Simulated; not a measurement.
**YbFe₂: frozen-core PAW against all-electron methods**

```
Yb Fe
1.0
     0.00000    3.61550    3.61550
     3.61550    0.00000    3.61550
     3.61550    3.61550    0.00000
Yb Fe
2 4
Direct
  0.50000 0.50000 0.50000
  0.75000 0.75000 0.75000
  0.12500 0.12500 0.12500
  0.62500 0.12500 0.12500
  0.12500 0.12500 0.62500
  0.12500 0.62500 0.12500
```

Atom numbers follow the list: Yb1, Yb2, Fe3, Fe4, Fe5, Fe6.

The cell is COD entry 1523019, as deposited and not checked against the literature; nothing was relaxed.

Where the f shell is localised, expect the real compound to differ from this run without U.

Other magnetic orders may lie lower; this is the state that the run reached.

No spin–orbit coupling, which matters for the heavy atoms here.

All numbers are computed: DFT, PBE, PAW with the program's default frozen-core files, scalar-relativistic; DFT, PBE, all-electron PAW with datasets made for the crystal, scalar-relativistic; DFT, PBE, all-electron LAPW, scalar-relativistic.

For PAW: a Γ-centred 7×7×7 k mesh, Fermi–Dirac smearing of 0.05 eV, cutoff 420 eV, spin-polarised from start moments Fe3 3, Fe4 3, Fe5 3, Fe6 3 μB. The crystal-made all-electron datasets (AE datasets) take a cutoff of 300 eV at this cell. LAPW targets a basis error of 1 meV/atom. The runs share mesh, smearing and spin set-up. Plane-wave (PAW) pressures include the program's estimate of the Pulay term.

Stress and pressure are positive in compression.

Levels count from the Fermi level.

```json
{"quantity": "pressure (GPa)", "PAW": "-1.84", "AE datasets": "-1.84", "LAPW": "-1.83"}
{"quantity": "moment of the cell (μB)", "PAW": "7.310", "AE datasets": "7.314", "LAPW": "7.314"}
{"quantity": "highest filled spin-up level at W (eV)", "PAW": "-0.323", "AE datasets": "-0.322", "LAPW": "-0.322"}
{"quantity": "lowest empty spin-up level at W (eV)", "PAW": "0.201", "AE datasets": "0.195", "LAPW": "0.195"}
{"quantity": "highest filled spin-up level at U (eV)", "PAW": "-0.020", "AE datasets": "-0.026", "LAPW": "-0.026"}
{"quantity": "lowest empty spin-up level at U (eV)", "PAW": "0.917", "AE datasets": "0.912", "LAPW": "0.912"}
{"quantity": "highest filled spin-up level at L (eV)", "PAW": "-0.402", "AE datasets": "-0.404", "LAPW": "-0.404"}
{"quantity": "lowest empty spin-up level at L (eV)", "PAW": "0.376", "AE datasets": "0.383", "LAPW": "0.383"}
```

PAW's pressure differs from the LAPW value by about 0.01 GPa or less.

Run times: 3 timed runs behind this (inputs of 6 atoms) took 40 s to 2.9 min of wall time each, on 2 threads (processor not recorded). The program was a development build.
